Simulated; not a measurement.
All numbers below come from DFT PBEsol, scalar-relativistic, plane waves, PAW. All cells share a 420 eV cutoff and Γ-centred k meshes spaced at most 0.3 Å⁻¹ (0.19 for metals, 2π included).

Temperature and zero-point effects are left out. The comparison covers the computed candidates alone. For metals, differences of a few meV/atom aren't resolved. Spin–orbit coupling is left out. No run is spin-polarised.

16 distinct structures were compared, and only named types are asked about.

Q: Which is lower for Hf, the beta-tungsten (A15) or the bcc structure, and by how much?

A: The bcc structure, by 67 meV/atom. It takes 21.3 Å³/atom against 21.4.

Q: Which is lower for Hf, the dhcp or the hcp structure, and by how much?

A: The hcp structure, by 54 meV/atom. It takes 21.6 Å³/atom against 21.7.

Q: Which is lower for Hf, the dhcp or the fcc structure, and by how much?

A: The dhcp structure, by 15 meV/atom. It takes 21.7 Å³/atom against 21.6.

Timing: 26 of the runs behind this (PBEsol cell relaxation) took 4.7 s to 11 min of wall time each (median 99 s), on 1 to 4 threads of various Arm Neoverse and Intel Xeon processors (where recorded). Some hosts were shared, and the program was a development build.
